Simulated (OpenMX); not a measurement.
HfS2 under changes of volume

One of the cells (23.157 Å³/atom); the others are scaled copies at fixed shape and fractional positions:

```
CELL_PARAMETERS angstrom
3.63966 0.00000 0.00000
-1.81983 3.15204 0.00000
0.00000 0.00000 6.05556
ATOMIC_POSITIONS crystal
Hf 0.00000 0.00000 0.00000
S 0.33333 0.66667 0.23605
S 0.66667 0.33333 0.76395
```

The cell is a database's computed one.

* Program: OpenMX 3.8.5
* Functional: PBE
* Potentials or basis: OpenMX 2013 PBE set, Hf7.0-s3p2d2, S7.0-s2p2d1, fixed grid of 36 × 36 × 72 points
* k mesh: 9 × 9 × 5
* Occupations: fermi-dirac, width 0.05 eV
* Spin: no spin polarisation

```csv
volume (Å³/atom),energy over the lowest point (meV/atom),gap on the mesh (eV),largest force (eV/Å)
21.768,63.94,1.02,1.420
22.231,38.14,1.05,1.109
22.694,?,?,?
23.157,7.26,1.10,0.547
23.620,0.96,1.12,0.295
24.084,0.00,1.13,0.059
24.547,3.92,1.15,0.161
```

Question: What does the run at 22.694 Å³/atom give?

Answer: Energy over the lowest point 19.45 meV/atom; gap on the mesh 1.08 eV; largest force 0.819 eV/Å.

Worked out: A Birch-Murnaghan fit of order 3 (a polynomial in V^(-2/3)) to the other rows has its minimum at 23.94 Å³/atom with B0 = V·E''(V) = 90 GPa and B' = 3.9 at fixed shape and positions, which overstates the stiffness. It gives 19.46 meV/atom at 22.694 Å³/atom, against the run's 19.45. A straight line through the other rows of the gap, of slope 1.07 eV per unit of ln V, gives 1.07 eV, against the run's 1.08.

Energies are extrapolated to zero smearing.

Caveats: spin-orbit coupling is left out, which moves the levels of the heavy elements; an odd mesh through Γ misses points on the zone boundary, where band edges often lie; this functional lacks dispersion, which binds the layers, so the pressure and a relaxed spacing across them are unreliable; the basis of atomic orbitals isn't converged, which shifts pressures, moduli and gaps; forces of over 1 eV/Å show positions far from the minimum, so gaps and moduli don't describe the material at rest (some runs).

Timing: 7 timed runs behind this (PBE single point; inputs of 3 atoms) took 83 s to 1.8 min of wall time each (median 98 s), on one thread of Intel Xeon 6975P-C (Granite Rapids). Launch command: `openmx HfS2.dat -nt 1 > HfS2.std`. The hosts were shared, so the times are rough.
